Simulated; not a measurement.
## Calculated with an electronic-structure code: LaSi2Ni2, settings compared

Launch command:

```bash
dft run input.yaml --threads 1 --pin off --max-ram 2560MiB --backend cpu --events-out ev --progress --plain --runs-dir out
```

The input file (plane waves):

```yaml
crystal:
  lattice:
    - [0.0, 4.15388, 0.0]
    - [4.15388, 0.0, 0.0]
    - [2.07694, 2.07694, -4.909131]
  atoms:
    - { symbol: Ni, position: [0.75, 0.25, 0.5] }
    - { symbol: Ni, position: [0.25, 0.75, 0.5] }
    - { symbol: La, position: [0.0, 0.0, 0.0] }
    - { symbol: Si, position: [0.375, 0.375, 0.25] }
    - { symbol: Si, position: [0.625, 0.625, 0.75] }
  symmetry: { tolerance: 0.0003 }
kpoints:
  mp_grid: { grid: [5, 5, 5], shift: [0, 0, 0] }
magnetization:
  spin_polarized: false
scf:
  occupations: { method: gaussian, width: 0.1921 }
hamiltonian:
  pseudopotentials: { kind: paw }
  xc: r2scan
basis:
  ecutwfc: 500
output:
  forces: true
  stress: true
  eigenvalues: true
relax:
  max_steps: 40
  cell: {}
```

Origin of the cell: a database entry, scaled a little.

Output of this run (shortened):

```
Pseudopotentials: kind: paw
Pseudopotential: Ni, paw, valence charge 18, recommended cutoff 500 eV (meta_gga), Ni.paw
Pseudopotential: La, paw, valence charge 11, recommended cutoff 500 eV (meta_gga), La.paw
Pseudopotential: Si, paw, valence charge 4, recommended cutoff 500 eV (meta_gga), Si.paw
Functional definition: r2SCAN
  exchange = r2scan_x(k0 = k0, k1 = k1, a1 = a1)
  correlation = r2scan_c
Crystal: 5 atoms, lattice volume = 84.706 Å³
Basis set: ecut = 500 eV, 2153 PW (Γ), exchange–correlation on 128×128×180 points (64 copies of the dense FFT grid, shifted against one another)
Bands: 33, of which v1, the nominal top of the filled ones, is band 28 counted from 1 (27 counted from 0)
Symmetry: 16 space group operations
[… 11 lines left out …]
Initial density: superposition of atomic densities (neutral atoms: chi_scale 0, normalization atom), corrected by the library's trained network
Functional: x = r2scan, c = r2scan; τ floored in thin density (d = 2e-4 eV/Å³)
SCF iter   1: F=—  HF=-19237.075434 eV  Δρ=4.06e-2  dr2=1.35e0  dr2_τ=1.03e-1
SCF iter   2: F=—  HF=-19237.386463 eV  Δρ=6.55e-2  dr2=2.43e0  dr2_τ=1.37e-2  defer=9
SCF iter   3: F=—  HF=-19237.166213 eV  Δρ=1.82e-2  dr2=1.59e-1  dr2_τ=2.08e-3  defer=9
SCF iter   4: F=—  HF=-19237.143601 eV  Δρ=1.29e-2  dr2=1.02e-1  dr2_τ=8.96e-4  defer=9
SCF iter   5: F=—  HF=-19237.138074 eV  Δρ=8.71e-4  dr2=1.48e-3  dr2_τ=1.09e-5  defer=9
SCF iter   6: F=—  HF=-19237.138048 eV  Δρ=1.33e-3  dr2=1.23e-3  dr2_τ=6.95e-6  defer=9
SCF iter   7: F=—  HF=-19237.138011 eV  Δρ=4.88e-4  dr2=1.68e-4  dr2_τ=9.32e-7  defer=9
SCF iter   8: F=—  HF=-19237.138000 eV  Δρ=6.52e-5  dr2=2.87e-6  dr2_τ=1.64e-8  defer=9
SCF iter   9: F=—  HF=-19237.138006 eV  Δρ=1.53e-5  dr2=1.85e-7  dr2_τ=1.38e-9  defer=9
SCF iter  10: F=-19237.138006 eV  HF=-19237.138006 eV  Δρ=4.32e-6  dr2=1.69e-8  dr2_τ=9.11e-11
relax step   1: F+E_penalty+E_count = -19237.138006 eV  Δ(F+E_penalty+E_count) = +0.000e0 eV  max|allowed force component| = 1.018e0 eV/Å  Δτ_max = 0.0000 Å  P = -5.794 GPa  Ω = 84.706 Å³  (1 […]
relax step   2: F+E_penalty+E_count = -19237.261292 eV  Δ(F+E_penalty+E_count) = -1.233e-1 eV  max|allowed force component| = 6.165e-1 eV/Å  Δτ_max = 0.0342 Å  P = -1.061 GPa  Ω = 81.503 Å³ […]
relax step   3: F+E_penalty+E_count = -19237.292722 eV  Δ(F+E_penalty+E_count) = -3.143e-2 eV  max|allowed force component| = 2.056e-1 eV/Å  Δτ_max = 0.0377 Å  P = +0.509 GPa  Ω = 80.796 Å³ […]
relax step   4: F+E_penalty+E_count = -19237.302826 eV  Δ(F+E_penalty+E_count) = -1.010e-2 eV  max|allowed force component| = 4.792e-2 eV/Å  Δτ_max = 0.0228 Å  P = +0.032 GPa  Ω = 81.334 Å³ […]
relax step   5: F+E_penalty+E_count = -19237.303840 eV  Δ(F+E_penalty+E_count) = -1.014e-3 eV  max|allowed force component| = 1.021e-2 eV/Å  Δτ_max = 0.0070 Å  P = +0.077 GPa  Ω = 81.410 Å³ […]
relax step   6: F+E_penalty+E_count = -19237.303842 eV  Δ(F+E_penalty+E_count) = -1.350e-6 eV  max|allowed force component| = 8.860e-4 eV/Å  Δτ_max = 0.0019 Å  P = -0.011 GPa  Ω = 81.486 Å³ […]
relax step   7: F+E_penalty+E_count = -19237.302443 eV  Δ(F+E_penalty+E_count) = +1.399e-3 eV  max|allowed force component| = 9.738e-4 eV/Å  Δτ_max = 0.0000 Å  P = -0.022 GPa  Ω = 81.486 Å³  stress off target by 2.74e-2 GPa […]
SCF 7 converged in 8 iterations: F = -19237.302443 eV  dr2 = 1.26e-12
basis re-selected at this cell: Δ(F+E_penalty+E_count) = +1.399e-3 eV, ΔP = -0.012 GPa vs the last step (what re-selecting the basis moved, of the pressure what is left beyond the Pulay corre […]
SCF converged after 8 iterations
Free energy (F): -19237.302443 eV
Harris-Foulkes:  -19237.302443 eV  (|F-HF|=7.28e-12)
Internal energy: -19237.238487 eV  (E = F + TS)
E sigma→0 (E₀):  -19237.270465 eV
Entropy (-TS):   -0.063956 eV (-12.791 meV/atom)
Fermi energy:    13.239369 eV
--- Per-component energies (eV) ---
  E_band       = -750.777651
  E_kinetic    = 845.794062
  E_local      = -10224.189824  (includes V_loc(G=0)·N_el)
  E_nonlocal   = 1424.490123
  E_hartree    = 4433.734915
  E_xc         = -396.208793
  E_vxc        = -499.407510  (∫ρ·V_xc dr)
  E_paw        = -9767.820320  (= ΣΔE_a)
  E_vpaw       = -1194.933020  (= ΣTr[D̂ρ^β])
  E_aug_tail   = 0.000502  (compensation charges beyond the density's cutoff)
  E_vtau       = 29.998096  (kinetic-family band-sum trace: ∫τ·v_τ [+ j·A + Jᵃ·Aᵃ] dr)
  E_ewald      = -5552.354661
  E_core_change = -0.684491  (= ΣΔE_core)
  E_smearing   = -0.063956  (= −TS)
  Σ components = -19237.302443   (vs F -19237.302443, Δ=0.00e0)
--- Forces (eV/Å), atoms counted from 1 ---
  atom   1  Ni     0.000000     0.000000     0.000000
  atom   2  Ni    -0.000000     0.000000     0.000000
  atom   3  La     0.000000     0.000000     0.000000
  atom   4  Si     0.000000     0.000000    -0.000974
  atom   5  Si    -0.000000     0.000000     0.000974
  max |Σ_I F_I| component: 0.0 eV/Å
--- Stress (GPa, compression-positive) ---
       -0.027384       0.000000       0.000000
        0.000000      -0.027384      -0.000000
        0.000000      -0.000000      -0.012559
  P = ⅓ Tr σ = -0.0224 GPa (-0.224 kbar)
--- Relaxed structure (6 steps of the walk, 6 accepted, 1 SCFs on fresh bases) ---
  F+E_penalty+E_count = -19237.302443 eV   max|allowed force component| = 9.738e-4 eV/Å   (the final SCF, on the basis selected at the relaxed cell)
  cell:  # Å, volume = 81.4859 Å³
    - [0.0, 4.098817, 0.0]
    - [4.098817, 0.0, 0.0]
    - [2.049408, 2.049408, -4.850266]
  atoms:
    - { symbol: Ni, position: [0.750000, 0.250000, 0.5] }
    - { symbol: Ni, position: [0.250000, 0.750000, 0.5] }
    - { symbol: La, position: [1.413e-19, 1.413e-19, -2.826e-19] }
    - { symbol: Si, position: [0.364449, 0.364449, 0.271101] }
    - { symbol: Si, position: [0.635551, 0.635551, 0.728899] }
```

The same input was run again with these changes:

1. `scf.eigensolver.kind` default → davidson; `basis.precision` default → f64; `basis.ecutwfc` 500 → "200 eV"
2. `basis.ecutwfc` 500 → "250 eV"
3. `crystal.symmetry` { tolerance: 0.0003 } → { detect: false }; `magnetization` { spin_polarized: false } → { spin_polarized: true } (starts: random); typed moments: Ni1 -4, Ni2 0.5, La3 -0.5, Si4 0.5, Si5 -2
4. `kpoints.mp_grid.kspacing` default → 0.3; `scf.max_iter` default → 100

```json
{"run": "base", "end": "converged", "SCF iterations": "56", "volume (Å³/atom)": "16.30", "max force component (eV/Å)": "0.001", "moment (μB)": "–", "ΔE(σ→0) (meV/atom)": "0"}
{"run": "1", "end": "relaxation steps ran out", "SCF iterations": "266", "volume (Å³/atom)": "–", "max force component (eV/Å)": "–", "moment (μB)": "–", "ΔE(σ→0) (meV/atom)": "–"}
{"run": "2", "end": "relaxation steps ran out", "SCF iterations": "268", "volume (Å³/atom)": "–", "max force component (eV/Å)": "–", "moment (μB)": "–", "ΔE(σ→0) (meV/atom)": "–"}
{"run": "3", "end": "converged", "SCF iterations": "125", "volume (Å³/atom)": "16.30", "max force component (eV/Å)": "0.001", "moment (μB)": "0.00", "ΔE(σ→0) (meV/atom)": "0.00"}
{"run": "4", "end": "input refused", "SCF iterations": "0", "volume (Å³/atom)": "–", "max force component (eV/Å)": "–", "moment (μB)": "–", "ΔE(σ→0) (meV/atom)": "–"}
```

Energies are compared only where functional, datasets, charge and starting cell are the same.

Caveats of the base run: no spin polarisation, so a magnetic state may lie lower; no spin-orbit coupling, though heavy elements are present; the k mesh is coarse if the cell is a metal; the relaxation held the start's symmetry, so the end may be a saddle point; wide smearing.

Run 3: a starting moment was lost; no moments, though an odd count or open d shells may carry them; the displaced walk ended near the symmetry of the start; the program displaced the start to leave a saddle point; typed moments were cut to what the open shells hold.

The base run took 54 s on 1 thread of Arm Neoverse V2 (shared host), peak memory 0.61 GiB, from the program's own first density.
